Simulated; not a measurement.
Stress against strain in Li$_{2}$S

```
CELL_PARAMETERS angstrom
0.00000 2.85400 2.85400
2.85400 0.00000 2.85400
2.85400 2.85400 0.00000
ATOMIC_POSITIONS crystal
Li 0.25000 0.25000 0.25000
Li 0.75000 0.75000 0.75000
S 0.00000 0.00000 0.00000
```

Atoms are numbered in the order listed.

The conventional cell has a = 5.708 Å, b = 5.708 Å, c = 5.708 Å, α = 90.00°, β = 90.00°, γ = 90.00°. Around Li (atom 1) lie 4 S at 2.47 Å. S (atom 3) has 8 Li at 2.47 Å as nearest neighbours.

The geometry is COD entry 1010874, unchecked; take it as a test cell.

The calculation used an electronic-structure code, DFT, LDA, all-electron LAPW, scalar-relativistic.

Numerical set-up: a Γ-centred 7×7×7 k mesh, Fermi–Dirac smearing of 0.02 eV, basis error target 1 meV/atom, no spin polarisation.

The strain is applied along the Cartesian axes of the cell as listed (the other components stay zero). Fractional coordinates are held (clamped ions).

σ is the change of stress from the unstrained cell, whose pressure is -2.97 GPa (positive in compression); in σ tension is positive, so slopes are stress–strain coefficients at that pressure.

Only quantities that a quadratic follows smoothly over the whole series are listed; rougher ones are left out.

```csv
εzz,σzz (GPa),σxx (GPa)
-0.0200,-1.61,-0.27
0.0000,0.00,0.00
0.0100,0.77,0.11
0.0200,1.52,0.21
```

Fit the series and read off the stiffness at zero strain.

Least-squares fits y = p0 + p1 x + p2 x² to the rows give σzz (GPa): p1 = 78.2, p2 = -110; σxx (GPa): p1 = 12, p2 = -73. So C11 = 78 GPa and C12 = 12 GPa, which gives B = (C11 + 2 C12)/3 = 34 GPa.

One run, at εzz = -0.0100, is withheld. Predict its row.

The fits give -0.79, -0.13; the run gave -0.79, -0.13.

Timing: 5 timed runs behind this (inputs of 3 atoms) needed 6.1 to 6.8 s of wall time each (median 6.2 s), on one thread of Arm Neoverse V1 or Arm Neoverse V2. Launch command: `dft run input.yaml --threads 1 --pin off --max-ram 4096MiB --backend cpu --events-out ev --progress --plain --runs-dir out`. The hosts were shared with other jobs. The program was a development build.
